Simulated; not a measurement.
## NiS: the effect of functional

Crystal: NiS.

```
Ni S
1.0
     3.35508    0.00000    0.00000
    -1.67754    2.90559    0.00000
     0.00000    0.00000    5.23099
Ni S
2 2
Direct
  0.00000 0.00000 0.50000
  0.00000 0.00000 0.00000
  0.66667 0.33333 0.75000
  0.33333 0.66667 0.25000
```

The cell isn't the ideal one: volume scaled by 0.94.

Alike in all runs:

```yaml
Program: an electronic-structure code
Task: single point
Potentials_or_basis: all-electron LAPW, scalar-relativistic
Basis_error_allowed: 0.002 eV/atom
k_mesh: 9 × 9 × 5
Occupations: fermi-dirac, width 0.05 eV
Spin: collinear spin, ferromagnetic start
Starting_moments: "[1.0, 1.0, 0.0, 0.0] μB"
```

Task: One run gave: gap on the mesh none; pressure -4.4 GPa. Which functional did it use?
A. PBEsol
B. r2SCAN
C. LDA

Result: C.

| functional | cutoff | gap on the mesh (eV) | pressure (GPa) |
| --- | --- | --- | --- |
| LDA | 258 eV (chosen from the basis error) | none | -4.4 |
| PBEsol | 257 eV (chosen from the basis error) | none | 0.1 |
| r2SCAN | 257 eV (chosen from the basis error) | 0.63 | 13.9 |

Caveats: the starting moments weren't kept; an odd mesh through Γ misses points on the zone boundary, where band edges often lie (some runs).

A gap of «none» marks a metal or a gap under the smearing width.

Wall time of the runs with 4 atoms in the input: LDA single point, 11 s; PBEsol single point, 12 s; r2SCAN single point, 2.1 min. They ran on 4 threads of Intel Xeon at 2.6 GHz (Ice Lake). This isn't a like-for-like benchmark. The hosts were shared, so the times are rough. The program was a development build.
